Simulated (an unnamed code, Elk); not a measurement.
## Do Elk and the unnamed code agree on AlAs (F-43m)?

```
Al As
1.0
     0.00000    2.83040    2.83040
     2.83040    0.00000    2.83040
     2.83040    2.83040    0.00000
Al As
1 1
Direct
  0.00000 0.00000 0.00000
  0.75000 0.75000 0.75000
```

Cell and positions are as listed in the database, not relaxed. Both programs use LDA, scalar-relativistic bands, a 8×8×8 mesh for the density and a 16×16×16 mesh for the levels. Elk 11.2.3 with local patches: APW+lo, RKmax 7.5, extra and conduction local orbitals on the fine mesh. The unnamed code: LAPW with a basis error target of 1 meV/atom.

Problem. Elk gives a gap of 1.351 eV and a least direct gap of 1.845 eV on the mesh. What does the unnamed code give?

Solution. 1.350 and 1.845 eV: differences of -1 and 0 meV.

Problem. How do the interband spectra along x compare, as means of ε₂ over windows of 3 eV (independent particles; Gaussian lines of σ = 0.15 eV in the unnamed code, Lorentzian lines of half width 0.19 eV in Elk)?

Solution. 

```json
{"window (eV)": "3 to 6", "Elk": "14.91", "unnamed code": "16.47", "unnamed code/Elk": "1.10"}
{"window (eV)": "6 to 9", "Elk": "3.84", "unnamed code": "3.59", "unnamed code/Elk": "0.93"}
{"window (eV)": "9 to 12", "Elk": "1.02", "unnamed code": "0.93", "unnamed code/Elk": "0.91"}
{"window (eV)": "12 to 15", "Elk": "0.37", "unnamed code": "0.33", "unnamed code/Elk": "0.87"}
{"window (eV)": "15 to 18", "Elk": "0.22", "unnamed code": "0.20", "unnamed code/Elk": "0.90"}
{"window (eV)": "18 to 21", "Elk": "0.14", "unnamed code": "0.12", "unnamed code/Elk": "0.91"}
{"window (eV)": "21 to 24", "Elk": "0.09", "unnamed code": "0.08", "unnamed code/Elk": "–"}
```

Lorentzian tails move some weight between windows, most of all next to a gap or a strong peak.

Problem. How do the band masses at Γ compare (mₑ, negative for holes; Cartesian directions; Elk from fits to levels on short lines; the unnamed code from band slopes)?

Solution. 

```csv
side,direction,branch from the edge,Elk,unnamed code
valence,100,3,-0.109,-0.109
valence,100,2,-0.488,-0.478
valence,100,1,-0.488,-0.478
valence,110,3,-0.0907,-0.0903
valence,110,2,-0.483,-0.478
valence,111,3,-0.0857,-0.0854
```

Further branches (6) aren't compared: Elk's levels there step or bend so that two fits differ by over 2.5 %, or its lines don't pass them; those are likely the poorer matches.

Caveats: no spin-orbit coupling on heavy atoms; semilocal gaps are low, and what follows the gap (onsets, screening, light masses) shifts with it; without spin-orbit coupling, bands that meet at the valence top are not the light and heavy holes of experiment.

Cost (inputs of 2 atoms), wall time on one thread of Arm Neoverse N1 or Arm Neoverse V1: LDA band structure in the unnamed code, 2.3 min. The hosts were shared with other jobs. The unnamed code was a development build.
